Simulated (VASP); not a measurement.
Runs of VASP 6.6.1 on SrMg2. Symmetry: P6_3/mmc, No. 194, hexagonal system. Conventional cell: a = 3.716 Å, b = 3.716 Å, c = 16.865 Å, α = 90.00°, β = 90.00°, γ = 120.00°. Around Sr (site symmetry -6m2) lie 6 Mg at 3.67 Å and 6 Sr at 3.72 Å. Around Mg (site symmetry 3m) lie 9 Mg at 3.28 to 3.72 Å and 3 Sr at 3.67 Å. The cell comes from a database or a generator and needn't be the stable form of this composition.

```csv
task,level,potentials or basis,cell,cutoff (eV),smearing,gap on the mesh (eV),pressure (GPa),relaxed volume (Å³/atom),largest force (eV/Å)
relaxation of cell and atoms,PBE,"VASP PAW PBE potentials, release 64 (Sr_sv, Mg)",relaxed,600,fermi-dirac 0.05 eV,none,0.0,(b),0.01
single point,PBE,"VASP PAW PBE potentials, release 64 (Sr_sv, Mg)",as given,520,gaussian 0.011 eV,none,-0.3,-,0.06
band structure,LDA,"VASP PAW LDA potentials, release 64 (Sr_sv, Mg)",as given,520,fermi-dirac 0.05 eV,-,-2.0,-,(a)
relaxation of cell and atoms,LDA,"VASP PAW LDA potentials, release 64 (Sr_sv, Mg)",relaxed,600,fermi-dirac 0.05 eV,none,0.0,29.84,0.01
```

Alike in all rows: no spin polarisation; k mesh 8 × 8 × 2.

Q: Estimate the missing entries.

A: (a) 0.03; (b) 33.29.

A k mesh can miss the band edges, and the runs leave out spin-orbit coupling on Sr.

A gap of «none» marks a metal or a gap under the smearing width.

Wall times with 6 atoms in the input: PBE single point, 4.8 min; LDA cell relaxation, 9.4 min; LDA band structure, 12 min; PBE cell relaxation, 23 min. They ran on one MPI rank of Intel Xeon Platinum 8375C (Ice Lake). Launch command: `mpirun -np 1 vasp_std > vasp.out`. Each time covers all that its run computed. The hosts were shared with other jobs.
